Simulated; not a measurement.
**MgI2: the effect of functional**

The system is MgI2.

```xyz
3
Lattice="4.1122 0.0000 0.0000 -2.0561 3.5613 0.0000 0.0000 0.0000 6.8338" Properties=species:S:1:pos:R:3 pbc="T T T"
I     2.0561    1.1871    5.1254
I     0.0000    2.3742    1.7085
Mg    0.0000    0.0000    0.0000
```

The cell isn't the ideal one: volume scaled by 0.98.

Alike in all runs:

| Property | Result |
| --- | --- |
| Program | unnamed code |
| Task | single point |
| Potentials or basis | all-electron LAPW, scalar-relativistic |
| Basis error allowed | 0.002 eV/atom |
| k mesh | 8 × 8 × 4 |
| Occupations | fermi-dirac, width 0.05 eV |
| Spin | no spin polarisation |

| functional | cutoff | gap on the mesh (eV) | pressure (GPa) | largest force (eV/Å) |
| --- | --- | --- | --- | --- |
| LDA | 157 eV (chosen from the basis error) | 3.35 | -1.4 | 0.29 |
| PBEsol | 156 eV (chosen from the basis error) | ? | ? | ? |
| r2SCAN | 156 eV (chosen from the basis error) | 4.13 | 0.8 | 0.21 |

**Question.** What does the run with functional PBEsol give?

**Answer.** gap on the mesh 3.46 eV; pressure -0.2 GPa; largest force 0.21 eV/Å.

Caveats: spin-orbit coupling is left out, which moves the levels of the heavy elements; the cell's inner coordinates are idealised or old, which leaves forces on the atoms; this functional lacks dispersion, which binds the layers, so the pressure and a relaxed spacing across them are unreliable (some runs).

A k mesh can miss the band edges.

Wall time of the runs with 3 atoms in the input: PBEsol single point, 6.5 s on 2 threads of Arm Neoverse V2; LDA single point, 7.2 s on 2 threads of Arm Neoverse V1; r2SCAN single point, 9 s on 2 threads of Arm Neoverse V1. Launch command of the longest: `dft run input.yaml --threads 2 --pin off --max-ram 8192MiB --backend cpu --events-out ev --progress --plain --runs-dir out`. Each time covers all that its run computed. The hosts were shared, and the program was a development build.
